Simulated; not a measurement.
Input of a run:

The input input.yaml:

```yaml
crystal:
  lattice:
    - [3.08, 0.0, 0.0]
    - [0.0, 3.08, 0.0]
    - [0.0, 0.0, 3.08]
  atoms:
    - { symbol: Os, position: [0.0, 0.0, 0.0] }
    - { symbol: Ti, position: [0.5, 0.5, 0.5] }
hamiltonian:
  xc: pbe
  pseudopotentials: { kind: paw }
  hubbard:
    sites:
      - { species: Os, l: d, u_eff: 5.0 }
      - { species: Ti, l: d, u_eff: 5.0 }
kpoints:
  mp_grid: { grid: [9, 9, 9] }
scf:
  occupations: { method: fermi_dirac, width: 0.05 }
  n_extra_bands: 6
output:
  forces: true
  stress: true
  eigenvalues: true
  dos: { projected: false, de: 0.05, nscf_kmesh: { grid: [14, 14, 14] } }
  write_density: true
  write_potential: true
  elf: true
  volumetric_format: npy
```

Potentials or basis: built-in PAW.

Command:

```bash
$ dft run input.yaml --threads 2 --pin off --max-ram 5632MiB --backend cpu --events-out ev --progress --plain --runs-dir out
```

Question: Predict the pressure.

Answer: 12.2 GPa.

Question: Predict the band gap on the k mesh.

Answer: None (metal or under the smearing width).

Eigenvalues of the final occupation matrices:
```tsv
site	spin	trace	eigenvalues
site 1	1	3.67	0.59 0.59 0.83 0.83 0.83
site 2	1	1.30	0.17 0.17 0.32 0.32 0.32
```

Caveat: U without spin polarisation on a metal has little footing; the U is typed as a test and isn't derived for this compound; the density of states is complete only up to the lowest level of the last band computed. Spin-orbit coupling is left out, which matters for the levels of Os.

The run behind this (2 atoms in its input) took 3.9 s (wall time) on 2 threads of AMD EPYC 7R43 (Zen 3), with a peak memory of 0.4 GiB. The host was shared with other jobs. The program was a development build.
